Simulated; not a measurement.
An input for the program (HfS2):

The input input.yaml:

```yaml
crystal:
  lattice:
    - [3.63966418, 0.0, 0.0]
    - [-1.81983209, 3.1520416411, 0.0]
    - [0.0, 0.0, 6.05556247]
  atoms:
    - { symbol: Hf, position: [0.0, 0.0, 0.0] }
    - { symbol: S, position: [0.3333333333, 0.6666666667, 0.23604795] }
    - { symbol: S, position: [0.6666666667, 0.3333333333, 0.76395205] }
hamiltonian:
  xc: lc_wpbe
  pseudopotentials: { kind: paw }
kpoints:
  mp_grid: { grid: [5, 5, 3] }
  band_path:
    path:
      - [[0.0, 0.0, 0.0], [0.5, 0.0, 0.0], [0.3333333333, 0.3333333333, 0.0], [0.0, 0.0, 0.0], [0.0, 0.0, 0.5], [0.5, 0.0, 0.5], [0.3333333333, 0.3333333333, 0.5], [0.0, 0.0, 0.5]]
      - [[0.5, 0.0, 0.5], [0.5, 0.0, 0.0]]
      - [[0.3333333333, 0.3333333333, 0.0], [0.3333333333, 0.3333333333, 0.5]]
    npoints: 4
scf:
  occupations: { method: fermi_dirac, width: 0.05 }
  n_extra_bands: 7
output:
  forces: true
  stress: true
  eigenvalues: true
  fatbands: false
```

Potentials or basis: built-in PAW.

Command:

```bash
$ dft run input.yaml --threads 2 --pin off --max-ram 5632MiB --backend cpu --events-out ev --progress --plain --runs-dir out
```

Q: What does the program do with it?

A: The run stopped without a result. It printed:

Output:

```text
Error: kpoints.band_path / output.eigenstates.kpoints / output.eigenstates.nscf_kmesh / output.wannier / output.states_by_energy / output.dos.nscf_kmesh / output.optics.nscf_kmesh / output.boltztrap / output.local_orbitals.kmesh / output.polarization (unless states: scf) / output.orbitals (by a pass of its own) / gw: / phonons.commensurate_couplings.mesh / output.given_orbital_levels with hamiltonian.xc: <exact exchange of several ranges> with hamiltonian.xc: <exact exchange that reaches to infinity> — behind a hybrid SCF this pass is solved under, or applies, the exchange operator itself, at k-points off the SCF's mesh, which is served of several ranges of exact exchange only where none reaches to infinity: one that does (lc_wpbe's) diverges towards zero momentum transfer, and no level off the mesh has been held to a reference under several; use a hybrid whose last range ends, as hiss, or one of one range, or do without the pass
```

Cost: the LC-wPBE band structure behind this (3 atoms in its input) lasted 0.03 s of wall time on 2 threads of AMD EPYC 9R45 (Zen 5). The host was shared with other jobs. The program was a development build.
